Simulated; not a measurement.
# LiBr: a film clamped to a substrate

Computed with an electronic-structure code, DFT PBEsol, scalar-relativistic, plane waves, PAW. Cutoff 420 eV, Γ-centred 6×6×4 k-points, Gaussian smearing of 0.05 eV. No spin polarisation. Energies are free energies at this smearing, counted from the undisturbed cell; pressure is positive in compression.

Reference structure (as given, not relaxed at this level; it stands at -0.3 GPa; this wurtzite form isn't the usual structure):

```
Li Br
1.0
     4.13987    0.00000    0.00000
    -2.06994    3.58523    0.00000
     0.00000    0.00000    6.69329
Li Br
2 2
Direct
  0.66667 0.33333 0.87688
  0.33333 0.66667 0.37688
  0.66667 0.33333 0.49812
  0.33333 0.66667 0.99812
```

The cell (4 atoms, V0 = 99.34 Å³) is strained by p along both x and y and by q along z, fractional coordinates fixed. τp = (1/V0) ∂E/∂p = (σxx + σyy)(1 + p)(1 + q) and τq = (1/V0) ∂E/∂q = σzz(1 + p)², with tension positive.

| p | q | ΔE (meV/atom) | τp (GPa) | τq (GPa) |
| --- | --- | --- | --- | --- |
| 0.000 | 0.000 | 0.00 | 0.43 | 0.38 |
| -0.015 | 0.000 | 0.87 | -1.22 | 0.11 |
| 0.015 | 0.000 | 2.69 | 1.85 | 0.64 |
| 0.000 | -0.015 | -0.13 | 0.16 | -0.29 |
| 0.000 | 0.015 | 1.56 | 0.69 | 0.95 |

Problem. Get the second derivatives of the energy density.

Solution. Central differences give A = ∂τp/∂p = 102 GPa (C11 + C22 + 2 C12), C = ∂τq/∂q = 41 GPa (C33) and the cross term B = ∂τq/∂p = 17.7 GPa (C13 + C23); ∂τp/∂q = 17.6 GPa must equal B, and any difference shows higher-order terms. The ions are clamped.

Problem. A film of this crystal grows with z along the normal on a substrate that imposes p. How does its thickness respond, and what does the misfit cost?

Solution. Count p and q from the stress-free cell. A free surface needs τq = 0, so q = −(B/C) p = -0.43 p. The energy density left is (A − B²/C) p²/2 = M p², with the biaxial modulus M = 47 GPa; a misfit of 1 % costs 0.73 meV/atom, against 0.79 meV/atom if the thickness were held.

At p = -0.030 the energies along q are 10.0 (q = -0.030), 7.1 (q = -0.015), 5.9 (q = 0.000), 6.1 (q = 0.015), 7.7 (q = 0.030) meV/atom.

Problem. Does the linear rule hold at this misfit?

Solution. A parabola through the lowest point and its neighbours has its minimum at q = 0.005, 5.8 meV/atom. With the stress left in the starting cell, τp0 and τq0, linear elasticity gives q = −(τq0 + Bp)/C = 0.004 and E = V0(τp0 p + τq0 q + Ap²/2 + Bpq + Cq²/2)/N = 5.1 meV/atom. The energies differ by more than a tenth, so the quadratic law fails here: the gap holds the anharmonic part, with some error from the wide steps. Cubic terms also shift the vertex of so wide a parabola.

Forces appear on the atoms along this scan, and letting them relax would lower the energy and soften the response.

Cost: 25 of the runs behind this (PBEsol single point; inputs of 4 atoms) took 2.6 to 3.4 s of wall time each (median 2.9 s), on one thread (processor not recorded). The program was a development build.
